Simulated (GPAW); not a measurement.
The system is Zr2AlSi.

```xyz
4
Lattice="3.8495 0.0000 0.0000 0.0000 1.9272 5.0905 0.0000 -1.9272 5.0905" Properties=species:S:1:pos:R:3 pbc="T T T"
Zr    1.9247    0.0000    8.7179
Zr    0.0000    0.0000    1.4602
Si    1.9247    0.0000    5.9023
Al    0.0000    0.0000    4.2817
```

The cell comes from a database or a generator and needn't be the stable form of this composition.

| Item | Value |
| --- | --- |
| Program | GPAW 26.7.0 |
| Task | relaxation of cell and atoms |
| Functional | PBEsol |
| Dispersion | D3 |
| Potentials or basis | PAW data sets generated in the run's folder for this functional |
| Cutoff | 600 eV |
| Basis | pw |
| k mesh | 5 × 5 × 5 |
| Occupations | fermi-dirac, width 0.05 eV |
| Spin | no spin polarisation |

At the start: pressure -6.4 GPa; volume 18.88 Å³/atom.

Problem. Where does the relaxation end?

Solution. Over 10 steps the energy falls by 23.5 meV/atom and the volume is 17.87 Å³/atom (-5.4 %); space group Amm2 (No. 38, to 0.05 Å).

The path:
| step | energy change (eV) | largest force (eV/Å) | pressure (GPa) | volume (Å³) |
| --- | --- | --- | --- | --- |
| 1 | 0.0000 | 0.0941 | -6.38 | 75.53 |
| 2 | -0.0228 | 0.0944 | -5.49 | 74.93 |
| 3 | -0.0832 | 0.0782 | 0.54 | 71.38 |
| 4 | -0.0842 | 0.0727 | 0.15 | 71.58 |
| 5 | -0.0865 | 0.0555 | -0.34 | 71.81 |
| 6 | -0.0904 | 0.0406 | -0.81 | 72.00 |
| 7 | -0.0929 | 0.0390 | -0.71 | 71.88 |
| 8 | -0.0937 | 0.0390 | -0.26 | 71.63 |
| 9 | -0.0938 | 0.0274 | 0.00 | 71.49 |
| 10 | -0.0938 | 0.0177 | 0.04 | 71.47 |

Final structure:
```
CELL_PARAMETERS angstrom
3.81950 0.00000 0.00000
0.00000 1.85877 5.03349
0.00000 -1.85877 5.03349
ATOMIC_POSITIONS crystal
Zr 0.50000 0.85303 0.85303
Zr 0.00000 0.14683 0.14683
Si 0.50000 0.57804 0.57804
Al 0.00000 0.42210 0.42210
```

Caveat: the real-space grid changes only in steps as the cell moves; pairwise dispersion overbinds metals, which lowers pressure and volume.

Time and hardware: the PBEsol+D3 cell relaxation behind this (4 atoms in its input) took 8.6 min (wall time) on one thread of Arm Neoverse V1. The host was shared, so the time is rough.
